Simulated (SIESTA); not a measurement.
HgS:

```
Hg S
1.0
     0.00000    2.92585    2.92585
     2.92585    0.00000    2.92585
     2.92585    2.92585    0.00000
Hg S
1 1
Direct
  0.00000 0.00000 0.00000
  0.75000 0.75000 0.75000
```

Measurements of this composition are mostly on another form, of space group No. 152.

Program: SIESTA 5.4.2. Alike in all runs: task band structure; no spin polarisation; cell as given; k mesh 8 × 8 × 8; smearing fermi-dirac 0.05 eV; grid cutoff 800 Ry; energy shift 0.003 Ry.

Problem. Order these runs on this cell by their pressure, lowest first.
A. level RPBE; potentials or basis PseudoDojo 0.4 standard (PBE files), DZP (energy shift 0.003 Ry; two zetas on semicore shells)
B. level PBEsol; potentials or basis PseudoDojo 0.4 standard (PBEsol files), DZP (energy shift 0.003 Ry; two zetas on semicore shells)
C. level LDA; potentials or basis PseudoDojo 0.4 standard (LDA files), DZP (energy shift 0.003 Ry; two zetas on semicore shells)

Solution. C (-0.8 GPa), B (1.4 GPa), A (7.3 GPa).

Caveats: short orbitals over semicore shells can move pressures by several GPa; the basis of atomic orbitals isn't converged, which shifts pressures, moduli and gaps; the potentials were made for another functional, which shifts forces and pressure (some runs).

Runs at the PBE level aren't shown here.

Wall times with 2 atoms in the input: LDA band structure, 15 s; RPBE band structure, 16 s; PBEsol band structure, 16 s. They ran on one thread of Intel Xeon 6975P-C (Granite Rapids). Launch command of the longest: `siesta < HgS.fdf > HgS.out 2>&1`. The times give a sense of scale, and aren't a controlled comparison. The hosts were shared with other jobs, which can slow a run.
